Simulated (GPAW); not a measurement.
The system is Mo2SeS3.

```
Mo Se S
1.0
     3.21728    0.00000    0.00000
    -1.60864    2.78625    0.00000
     0.00000    0.00000   13.09157
Mo Se S
2 1 3
Cartesian
  0.0000 0.0000 3.3610
  0.0000 1.8575 9.7888
  0.0000 1.8575 1.6583
  0.0000 1.8575 4.8900
  0.0000 0.0000 8.2466
  0.0000 0.0000 11.3300
```

The cell comes from a database or a generator and needn't be the stable form of this composition.

Base run:

| Property | Result |
| --- | --- |
| Program | GPAW 26.7.0 |
| Functional | PBEsol |
| Potentials or basis | PAW data sets generated in the run's folder for this functional |
| Cutoff | 600 eV |
| Basis | pw |
| k mesh | 7 × 7 × 2 |
| Occupations | fermi-dirac, width 0.05 eV |
| Spin | no spin polarisation |
| Hubbard terms | Mo d U = 6 eV |

Its results: pressure 3.5 GPa; largest force 0.097 eV/Å.

Problem. The run is repeated on the same cell with these changes: hubbard terms from Mo d U = 6 eV to Mo d U = 2 eV. What comes out?

Solution. Pressure -3.0 GPa; largest force 0.127 eV/Å.

Caveats: this functional lacks dispersion, which binds the layers, so the pressure and a relaxed spacing across them are unreliable.

Cost: of two timed runs behind this (PBEsol+U band structure; inputs of 6 atoms), the shorter took 4.3 min of wall time and the longer 5.5 min, on one thread of Arm Neoverse V2. The hosts were shared, so the times are rough.
